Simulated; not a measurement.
Crystal: Nb2AsC.

```
Nb As C
1.0
     3.35724    0.00000    0.00000
    -1.67862    2.90746    0.00000
     0.00000    0.00000   11.93196
Nb As C
4 2 2
Cartesian
  0.0000 1.9383 1.1296
  1.6786 0.9692 7.0955
  1.6786 0.9692 10.8024
  0.0000 1.9383 4.8364
  0.0000 1.9383 8.9490
  1.6786 0.9692 2.9830
  0.0000 0.0000 0.0000
  0.0000 0.0000 5.9660
```

The cell comes from a database or a generator and needn't be the stable form of this composition.

```yaml
Program: an electronic-structure code
Task: single point
Functional: PBEsol
Potentials_or_basis: built-in PAW
Cutoff: "420 eV (not typed: the program's choice for these potentials)"
k_mesh: 9 × 9 × 3
Occupations: fermi-dirac, width 0.05 eV
Spin: no spin polarisation
```

On this cell: pressure -7.9 GPa; largest force 0.357 eV/Å; band gap on the k mesh none (metal or under the smearing width).

The same run follows on a disturbed copy (atoms moved at random, drawn with an rms of 0.05 Å):

```xyz
8
Lattice="3.3572 0.0000 0.0000 -1.6786 2.9075 0.0000 0.0000 0.0000 11.9320" Properties=species:S:1:pos:R:3 pbc="T T T"
Nb   -0.0382    1.9365    1.1223
Nb    1.6976    0.9904    7.1019
Nb    1.6851    0.9162   10.8193
Nb   -0.0109    1.9674    4.8143
As    0.0327    1.9701    8.9251
As    1.6876    0.9957    2.9298
C     0.0254    0.0086   -0.0446
C    -0.0214    0.0335    5.9593
```

Problem. What changes?

Solution. The energy (extrapolated to zero smearing) moves by +11.6 meV/atom; pressure -7.5 GPa; largest force 0.879 eV/Å; band gap on the k mesh none (metal or under the smearing width).

Forces in eV/Å, atoms in the order of the input:
```
Nb   0.675  0.121 -0.549
Nb  -0.270  0.114 -0.681
Nb   0.148  0.773 -0.254
Nb   0.025 -0.016  0.432
As  -0.136 -0.302  0.264
As  -0.272 -0.122  0.509
C   -0.549 -0.465  0.415
C    0.379 -0.103 -0.135
```

Stress tensor (GPa, compression positive):
```
-8.14  0.04 -0.12
 0.04 -8.10 -0.43
-0.12 -0.43 -6.23
```

Caveats: the PAW data sets come from PBE, with cores solved anew for the run's functional, which leaves a small shift of forces and pressure.

Time and hardware: of two timed runs behind this (PBEsol single point; inputs of 8 atoms), the shorter took 2.7 s of wall time and the longer 17 s, on 4 threads of Arm Neoverse V2. Launch command: `dft run input.yaml --threads 4 --pin off --max-ram 11264MiB --backend cpu --events-out ev --progress --plain --runs-dir out`. The hosts were shared, and the program was a development build.
